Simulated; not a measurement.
# SiC (Moissanite 3C) (F-43m): further runs, part 2 of 2

The steps go on from the part before.

### 3 Single point, HF, 9.73 Å³/atom (volume scaled by 0.94)

Contents of input.yaml:

```yaml
crystal:
  lattice:
    - [0.0, 2.1345181309, 2.1345181309]
    - [2.1345181309, 0.0, 2.1345181309]
    - [2.1345181309, 2.1345181309, 0.0]
  atoms:
    - { symbol: Si, position: [0.0, 0.0, 0.0] }
    - { symbol: C, position: [0.75, 0.75, 0.75] }
hamiltonian:
  xc: hf
  pseudopotentials: { kind: paw }
kpoints:
  mp_grid: { grid: [5, 5, 5] }
scf:
  occupations: { method: fermi_dirac, width: 0.05 }
output:
  forces: true
  stress: true
  eigenvalues: true
```

Potentials or basis: built-in PAW.

Run with:

```console
$ dft run input.yaml --threads 2 --pin off --max-ram 5632MiB --backend cpu --events-out ev --progress --plain --runs-dir out
```

Log:

```text
Warning: output.stress: scf.convergence.dr2_threshold = 1e-7 eV (the SCF's general default) is looser than the 2e-10 eV advised for a printed stress (1e-10 eV for each atom of the cell: 2). What an SCF threshold leaves in a stress goes as its square root, and in the free energy as the threshold itself, and one threshold admits the most on a small cell: of the crystals measured, under no hybrid functional and no lock of the moments, on runs that ended without the residual-converged pass, on stresses that held no estimate of that error, the worst erred by over 100 MPa in a component at 1e-7 eV an atom and by under 5 at 1e-10. Set scf.convergence.dr2_threshold to 2e-10 eV or tighter. The threshold is an SCF's pass mark: one that does not reach it within its budget of iterations ends unconverged, or closes short of it on a stop that the run arms, and scf.convergence.dr2_threshold's page says what that costs each kind of run
Warning: output.stress: scf.exx.energy_threshold = 1e-6 eV is looser than the 2e-8 eV advised for a stress under a hybrid functional (1e-8 eV for each atom of the cell: 2). Every SCF of the exchange loop can meet its threshold on dr2 while the loop round them stops early: no threshold on dr2 bounds what that leaves in the stress. Set scf.exx.energy_threshold to 2e-8 eV or tighter. The threshold is the loop's pass mark: a loop that does not reach it within its budget of cycles ends unconverged, and scf.exx.energy_threshold's page has the law
Warning: RAYON_NUM_THREADS=2 ignored (pool sized by the plan → 2); use --threads N
Engine: dft, x86_64-unknown-linux-gnu
Pseudopotentials: kind: paw
Pseudopotential: Si, paw, valence charge 4, recommended cutoff 420 eV (normal), Si.paw
Pseudopotential: C, paw, valence charge 4, recommended cutoff 420 eV (normal), C.paw
Functional definition: HF
  exchange = exact_x
  correlation = 0
Crystal: 2 atoms, lattice volume = 19.450 Å³
Basis set: ecut = 420 eV, 339 PW (Γ)
Bands: 8, of which v1, the nominal top of the filled ones, is band 4 counted from 1 (3 counted from 0)
Symmetry: 24 space group operations
Space group: F-43m (ITA 216), of the structure as read, at distance tolerance 2.7e-5 Å
k-points: 10 of 125 (time reversal used)
Non-local potential: Si, projectors of the file, l = 0: 2, l = 1: 2, l = 2: 2
Non-local potential: C, projectors of the file, l = 0: 2, l = 1: 2, l = 2: 1
PAW form: soft (Blöchl's): semilocal exchange-correlation on the pseudo side does not see the compensation charge
PAW frozen core: Si, regenerated for the run's functional, and the local potential with it (the file was generated under x = pbe(κ = 0.804, μ = 0.2195149727645171), c = pbe(β = 0.06672455060314922))
[... 55 lines left out ...]
  E_band       = -6.930289
  E_kinetic    = 140.948345
  E_local      = -99.885598  (includes V_loc(G=0)·N_el)
  E_nonlocal   = 48.989724
  E_hartree    = 33.096495
  E_xc         = 0.000000
  E_vxc        = 0.000000  (∫ρ·V_xc dr)
  E_exx        = -76.303378  (= α·E_x^exact, valence–valence)
  E_paw        = -625.735623  (= ΣΔE_a)
  E_vpaw       = -10.568176  (= ΣTr[D̂ρ^β])
  E_aug_tail   = 0.000015  (compensation charges beyond the density's cutoff)
  E_ewald      = -290.718475
  E_core_change = -0.237905  (= ΣΔE_core)
  E_smearing   = -0.000000  (= −TS)
  E_closure    = -0.000003  (closes the sum)
  Σ components = -869.846404   (vs F -869.846404, Δ=-1.14e-13)
--- Forces (eV/Å), atoms counted from 1 ---
  atom   1  Si    -0.00000000     0.00000000    -0.00000000
  atom   2  C      0.00000000    -0.00000000     0.00000000
  max |Σ_I F_I| component: 2.22e-16 eV/Å
--- Stress (GPa, compression-positive) ---
       18.841769       0.000000      -0.000000
       -0.000000      18.841769       0.000000
        0.000000       0.000000      18.841769
  P = ⅓ Tr σ = 18.8418 GPa (188.418 kbar)
--- Band table (eV; the first three rows and the last of 10) ---
  k-point 0: bands = ["-14.5818", "7.4064", "7.4064", "7.4064", "23.5539", "24.0456", "24.0456", "24.0456"]
  k-point 1: bands = ["-13.5139", "3.2004", "6.8284", "6.8284", "22.9652", "24.8409", "24.8409", "26.4818"]
  k-point 2: bands = ["-10.6902", "-3.0089", "6.0754", "6.0754", "22.1687", "23.8790", "23.8790", "27.6638"]
  k-point 9: bands = ["-8.5065", "-1.8567", "0.8276", "2.8563", "20.5911", "24.9548", "26.2414", "30.6480"]
```

Wall time 4.1 s (2 threads of AMD EPYC 7B13 (Zen 3), shared host); peak memory 0.51 GiB.

Results:

```yaml
Free_energy: -869.8464 eV
Pressure: 18.8 GPa
Band_gap_on_the_k_mesh: 9.39 eV, indirect (least direct gap 13.51 eV)
```

Caveat: the k mesh is coarse (spacing up to 0.51 Å⁻¹), so the values aren't converged, least of all with exact exchange; odd divisions of the mesh miss points on the zone boundary, where band edges often lie, so the gap on the mesh can be too wide; the PAW data sets come from PBE, with cores solved anew for the run's functional, which leaves a small shift of forces and pressure; the thresholds are loose for stress.

### 4 Single point, HF, 9.93 Å³/atom (volume scaled by 0.96)

input.yaml, as its differences from that of step 3:

```diff
@@ -2,5 +2,5 @@
   lattice:
-    - [0.0, 2.1345181309, 2.1345181309]
-    - [2.1345181309, 0.0, 2.1345181309]
-    - [2.1345181309, 2.1345181309, 0.0]
+    - [0.0, 2.149550444, 2.149550444]
+    - [2.149550444, 0.0, 2.149550444]
+    - [2.149550444, 2.149550444, 0.0]
   atoms:
```

Run with:

```console
$ dft run input.yaml --threads 2 --pin off --max-ram 5632MiB --backend cpu --events-out ev --progress --plain --runs-dir out
```

Run time: 4.2 s. Hardware: 2 threads of AMD EPYC 7B13 (Zen 3), shared host; peak memory 0.52 GiB.

It converged, with:

| Quantity | Value |
| --- | --- |
| Free energy | -869.8867 eV |
| Pressure | 12.5 GPa |
| Band gap on the k mesh | 9.36 eV, indirect (least direct gap 13.44 eV) |

Caveat: the k mesh is coarse (spacing up to 0.51 Å⁻¹), so the values aren't converged, least of all with exact exchange; odd divisions of the mesh miss points on the zone boundary, where band edges often lie, so the gap on the mesh can be too wide; the PAW data sets come from PBE, with cores solved anew for the run's functional, which leaves a small shift of forces and pressure; the thresholds are loose for stress.

### 5 Single point, HF, 10.14 Å³/atom (volume scaled by 0.98)

input.yaml, as its differences from that of step 4:

```diff
@@ -2,5 +2,5 @@
   lattice:
-    - [0.0, 2.149550444, 2.149550444]
-    - [2.149550444, 0.0, 2.149550444]
-    - [2.149550444, 2.149550444, 0.0]
+    - [0.0, 2.1643753983, 2.1643753983]
+    - [2.1643753983, 0.0, 2.1643753983]
+    - [2.1643753983, 2.1643753983, 0.0]
   atoms:
@@ -19 +19,5 @@
   eigenvalues: true
+  write_density: true
+  write_potential: true
+  elf: true
+  volumetric_format: npy
```

Run with:

```console
$ dft run input.yaml --threads 2 --pin off --max-ram 5632MiB --backend cpu --events-out ev --progress --plain --runs-dir out
```

Wall time 4.4 s (2 threads of AMD EPYC 7B13 (Zen 3), shared host); peak memory 0.52 GiB.

It converged, with:

```yaml
Free_energy: -869.9117 eV
Pressure: 6.8 GPa
Band_gap_on_the_k_mesh: 9.33 eV, indirect (least direct gap 13.37 eV)
```

Caveat: the k mesh is coarse (spacing up to 0.50 Å⁻¹), so the values aren't converged, least of all with exact exchange; odd divisions of the mesh miss points on the zone boundary, where band edges often lie, so the gap on the mesh can be too wide; the PAW data sets come from PBE, with cores solved anew for the run's functional, which leaves a small shift of forces and pressure; the thresholds are loose for stress.

### 6 Single point, HF, 10.35 Å³/atom

Contents of input.yaml:

```yaml
crystal:
  lattice:
    - [0.0, 2.179, 2.179]
    - [2.179, 0.0, 2.179]
    - [2.179, 2.179, 0.0]
  atoms:
    - { symbol: Si, position: [0.0, 0.0, 0.0] }
    - { symbol: C, position: [0.75, 0.75, 0.75] }
hamiltonian:
  xc: hf
  pseudopotentials: { kind: paw }
kpoints:
  mp_grid: { grid: [5, 5, 5] }
scf:
  occupations: { method: fermi_dirac, width: 0.05 }
output:
  forces: true
  stress: true
  eigenvalues: true
```

Potentials or basis: built-in PAW.

Run with:

```console
$ dft run input.yaml --threads 2 --pin off --max-ram 5632MiB --backend cpu --events-out ev --progress --plain --runs-dir out
```

It took 4.3 s on 2 threads of AMD EPYC 7B13 (Zen 3), shared host; peak memory 0.52 GiB.

Results (log left out):

```yaml
Free_energy: -869.9222 eV
Pressure: 1.5 GPa
Band_gap_on_the_k_mesh: 9.30 eV, indirect (least direct gap 13.30 eV)
```

Caveat: the k mesh is coarse (spacing up to 0.50 Å⁻¹), so the values aren't converged, least of all with exact exchange; odd divisions of the mesh miss points on the zone boundary, where band edges often lie, so the gap on the mesh can be too wide; the PAW data sets come from PBE, with cores solved anew for the run's functional, which leaves a small shift of forces and pressure; the thresholds are loose for stress.

### 7 Single point, HF, 10.55 Å³/atom (volume scaled by 1.02)

input.yaml, as its differences from that of step 6:

```diff
@@ -2,5 +2,5 @@
   lattice:
-    - [0.0, 2.179, 2.179]
-    - [2.179, 0.0, 2.179]
-    - [2.179, 2.179, 0.0]
+    - [0.0, 2.1934308841, 2.1934308841]
+    - [2.1934308841, 0.0, 2.1934308841]
+    - [2.1934308841, 2.1934308841, 0.0]
   atoms:
```

Run with:

```console
$ dft run input.yaml --threads 2 --pin off --max-ram 5632MiB --backend cpu --events-out ev --progress --plain --runs-dir out
```

Run time: 4.6 s. Hardware: 2 threads of AMD EPYC 7B13 (Zen 3), shared host; peak memory 0.54 GiB.

Results (log left out):

| Item | Value |
| --- | --- |
| Free energy | -869.9198 eV |
| Pressure | -3.3 GPa |
| Band gap on the k mesh | 9.27 eV, indirect (least direct gap 13.22 eV) |

Caveat: the k mesh is coarse (spacing up to 0.50 Å⁻¹), so the values aren't converged, least of all with exact exchange; odd divisions of the mesh miss points on the zone boundary, where band edges often lie, so the gap on the mesh can be too wide; the PAW data sets come from PBE, with cores solved anew for the run's functional, which leaves a small shift of forces and pressure; the thresholds are loose for stress.

### 8 Single point, HF, 10.76 Å³/atom (volume scaled by 1.04)

input.yaml, as its differences from that of step 7:

```diff
@@ -2,5 +2,5 @@
   lattice:
-    - [0.0, 2.1934308841, 2.1934308841]
-    - [2.1934308841, 0.0, 2.1934308841]
-    - [2.1934308841, 2.1934308841, 0.0]
+    - [0.0, 2.2076743409, 2.2076743409]
+    - [2.2076743409, 0.0, 2.2076743409]
+    - [2.2076743409, 2.2076743409, 0.0]
   atoms:
```

Run with:

```console
$ dft run input.yaml --threads 2 --pin off --max-ram 5632MiB --backend cpu --events-out ev --progress --plain --runs-dir out
```

It took 4.7 s on 2 threads of AMD EPYC 7B13 (Zen 3), shared host; peak memory 0.54 GiB.

Results (log left out):

| Quantity | Value |
| --- | --- |
| Free energy | -869.9055 eV |
| Pressure | -7.6 GPa |
| Band gap on the k mesh | 9.24 eV, indirect (least direct gap 13.15 eV) |

Caveat: the k mesh is coarse (spacing up to 0.49 Å⁻¹), so the values aren't converged, least of all with exact exchange; odd divisions of the mesh miss points on the zone boundary, where band edges often lie, so the gap on the mesh can be too wide; the PAW data sets come from PBE, with cores solved anew for the run's functional, which leaves a small shift of forces and pressure; the thresholds are loose for stress.

### 9 Single point, HF, 10.97 Å³/atom (volume scaled by 1.06)

input.yaml, as its differences from that of step 8:

```diff
@@ -2,5 +2,5 @@
   lattice:
-    - [0.0, 2.2076743409, 2.2076743409]
-    - [2.2076743409, 0.0, 2.2076743409]
-    - [2.2076743409, 2.2076743409, 0.0]
+    - [0.0, 2.2217363401, 2.2217363401]
+    - [2.2217363401, 0.0, 2.2217363401]
+    - [2.2217363401, 2.2217363401, 0.0]
   atoms:
```

Potentials or basis: built-in PAW.

Run with:

```console
$ dft run input.yaml --threads 2 --pin off --max-ram 5632MiB --backend cpu --events-out ev --progress --plain --runs-dir out
```

Run time: 5.1 s. Hardware: 2 threads of AMD EPYC 7B13 (Zen 3), shared host; peak memory 0.56 GiB.

The run converged. Its results:

```
Free energy            : -869.8806 eV
Pressure               : -11.6 GPa
Band gap on the k mesh : 9.21 eV, indirect (least direct gap 13.08 eV)
```

Caveat: the k mesh is coarse (spacing up to 0.49 Å⁻¹), so the values aren't converged, least of all with exact exchange; odd divisions of the mesh miss points on the zone boundary, where band edges often lie, so the gap on the mesh can be too wide; the PAW data sets come from PBE, with cores solved anew for the run's functional, which leaves a small shift of forces and pressure; the thresholds are loose for stress.

### 10 Equation of state, HF

No new run: the results of the series are fitted here.

What came out:

```yaml
Equilibrium_volume: 10.41 Å³/atom
Bulk_modulus: 245 GPa
Pressure_derivative_of_the_bulk_modulus: 3.7
```

Energy against volume, from the lowest point:
```
volume (Å³/atom)  energy (meV/atom)
           9.725              37.89
           9.932              17.72
          10.139               5.26
          10.346               0.00
          10.553               1.19
          10.760               8.32
          10.967              20.78
```

Caveat: the k mesh is coarse (spacing up to 0.50 Å⁻¹), so the values aren't converged, least of all with exact exchange; the potentials were made for another functional, which shifts forces and pressure. Zero-point motion and thermal expansion aren't in these numbers.

### 11 Against experiment

Step 2. A measured gap of SiC is 2.4 eV (indirect; quoted in “Insight into the structural, elastic and electronic properties of a new orthorhombic 6O-SiC polytype”, 2020, pmc:7200658); the calculated 8.68 eV misses it by +6.28 eV. So large a miss can be the level of theory's own, or it may mean another phase, state or a wrong row. The value is that of HF, without temperature or zero-point motion.
